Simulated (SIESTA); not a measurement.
Runs of SIESTA 5.4.2 on ZrN. It takes space group Fm-3m (No. 225, cubic). Conventional cell: a = 4.600 Å, b = 4.600 Å, c = 4.600 Å, α = 90.00°, β = 90.00°, γ = 90.00°. Around Zr (site symmetry m-3m) lie 6 N at 2.30 Å. N (site symmetry m-3m) has 6 Zr at 2.30 Å as nearest neighbours. 

```csv
task,level,potentials or basis,U,cell,hubbard projector method,density-matrix tolerance,hamiltonian tolerance,mixer,mixing weight,energy shift,other keys,gap on the mesh (eV),pressure (GPa)
single point,PBE,"PseudoDojo 0.4 standard (PBE files), DZP (energy shift 0.002 Ry)",-,"atoms moved at random, drawn with an rms of 0.05 Å",-,-,-,-,-,0.002 Ry,-,none,3.3
Berry-phase polarisation,PW86PBE+U,"PseudoDojo 0.4 standard (PBE files), DZP (energy shift 0.01 Ry)",Zr d U = 5.3 eV,as given,2,0.0001,0.1 eV,Pulay,0.3,0.01 Ry,dm_tol = 0.0001; h_tol = 0.1; mixer = Pulay; weight = 0.3; …,none,(a)
atomic charges,WC+U,"SG15 1.2 NC or PseudoDojo by element (PBE files), SZP (energy shift 0.01 Ry)",Zr d U = 3 eV,cell strained at random at fixed volume,1,0.0001,0.001 eV,-,-,0.01 Ry,mix = charge; dm_tol = 0.0001; h_tol = 0.001; max_scf = 60,none,2.6
single point,PBE,"PseudoDojo 0.4 standard (PBE files), DZP (energy shift 0.002 Ry)",-,as given,-,-,-,-,-,0.002 Ry,-,none,3.2
```

Alike in all rows: no spin polarisation; k mesh 10 × 10 × 10; smearing fermi-dirac 0.05 eV; grid cutoff 800 Ry.

Task: Fill in the values left out.

Result: (a) 19.5.

Caveats: the basis of atomic orbitals isn't converged, which shifts pressures, moduli and gaps; semicore shells carry a single zeta, which can move pressures by several GPa and volumes by a few percent (some runs); the potentials were made for another functional, which shifts forces and pressure (some runs); U without spin polarisation on a metal has little footing (some runs).

A k mesh can miss the band edges, and the runs leave out spin-orbit coupling on Zr.

A gap of «none» marks a metal or a gap under the smearing width.

Timing: 4 timed runs behind this (inputs of 2 atoms) took 64 s to 2 min of wall time each, on one thread of Arm Neoverse V1. Launch command of the longest: `siesta < ZrN.fdf > ZrN.out 2>&1`. The hosts were shared with other jobs, which can slow a run.
